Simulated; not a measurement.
The system is CuPd (Skaergaardite).

```
Pd Cu
1.0
     2.98800    0.00000    0.00000
     0.00000    2.98800    0.00000
     0.00000    0.00000    2.98800
Pd Cu
1 1
Direct
  0.50000 0.50000 0.50000
  0.00000 0.00000 0.00000
```

Base run:

```yaml
Program: an electronic-structure code
Functional: PBEsol
Potentials_or_basis: all-electron LAPW, scalar-relativistic
Cutoff: 296 eV
Density_cutoff: 1185 eV
Basis_error_allowed: 0.001 eV/atom
k_mesh: 9 × 9 × 9
Occupations: fermi-dirac, width 0.05 eV
Spin: no spin polarisation
```

Its results: pressure -4.6 GPa.

The run is repeated on the same cell with these changes: potentials or basis from all-electron LAPW, scalar-relativistic to all-electron LAPW, non-relativistic. What comes out?

Pressure 2.4 GPa.

Caveats: relativity is left out, which matters for the heavier elements (some runs).

Not every run made on this cell is shown here.

Wall times with 2 atoms in the input: PBEsol band structure, 4.6 s on one thread of AMD EPYC 9R45 (Zen 5); PBEsol single point, 22 s on one thread of Arm Neoverse N1. This isn't a like-for-like benchmark. The hosts were shared, so the times are rough. The program was a development build.
